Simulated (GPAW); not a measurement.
A run of GPAW 26.7.0 is set up as follows.

The input run.py:

```python
from ase import Atoms
from ase.calculators.mixing import SumCalculator
from ase.filters import FrechetCellFilter
from ase.io import write
from ase.optimize import BFGS
from dftd4.ase import DFTD4
from gpaw import GPAW, PW, setup_paths

setup_paths.insert(0, '.')

atoms = Atoms(['Ge', 'Ge', 'Ge', 'Ge'],
              cell=[[4.0504045371, 0.0, 0.0],
                    [-2.0252022685, 3.5077532247, 0.0],
                    [0.0, 0.0, 10.993359]],
              scaled_positions=[[0.6666666667, 0.3333333333, 0.414848],
                                [0.3333333333, 0.6666666667, 0.914848],
                                [0.0, 0.0, 0.477452],
                                [0.0, 0.0, 0.977452]],
              pbc=True)

calc = GPAW(mode=PW(600),
            xc='PBEsol',
            kpts={'size': (7, 7, 2), 'gamma': True},
            occupations={'name': 'fermi-dirac', 'width': 0.05},
            nbands=18,
            convergence={'density': 1e-05, 'forces': 0.0001},
            maxiter=150,
            txt='gpaw.txt')
atoms.calc = SumCalculator([calc, DFTD4(method='pbesol')])
opt = BFGS(FrechetCellFilter(atoms), trajectory='relax.traj', logfile='-')
done = opt.run(fmax=0.02, steps=60)
calc.write('gs.gpw')
write('result.traj', atoms)
print('Converged:', done)
print('Cell:', atoms.cell.cellpar().round(4))
print('Volume:', round(atoms.get_volume(), 4))
print(atoms.get_scaled_positions().round(5))
```

Potentials or basis: PAW data sets generated in the run's folder for this functional, pw.

Run with:

```console
$ gpaw-setup -f PBEsol Ge
$ OMP_NUM_THREADS=1 python run.py
```

Question: Estimate the relaxed cell.

Answer: a = 3.761 Å, b = 3.761 Å, c = 6.204 Å, α = 90.00°, β = 90.00°, γ = 120.00°.

Question: Estimate the band gap on the k mesh.

Answer: None (metal or under the smearing width).

Question: Estimate the space group after relaxing (to 0.05 Å).

Answer: P6_3/mmc (No. 194).

Question: Estimate the relaxed volume.

Answer: 19.00 Å³/atom.

Stress tensor (GPa, compression positive):
```
-0.01  0.00  0.00
 0.00 -0.01  0.00
 0.00  0.00 -0.09
```

Caveat: the real-space grid changes only in steps as the cell moves; the volume moved by over 15 % at a fixed basis, so the end points are rough; pairwise dispersion overbinds metals, which lowers pressure and volume.

Cost: the PBEsol+D4 cell relaxation behind this (4 atoms in its input) took 9.4 min (wall time) on one thread of Arm Neoverse V2. The host was shared with other jobs.
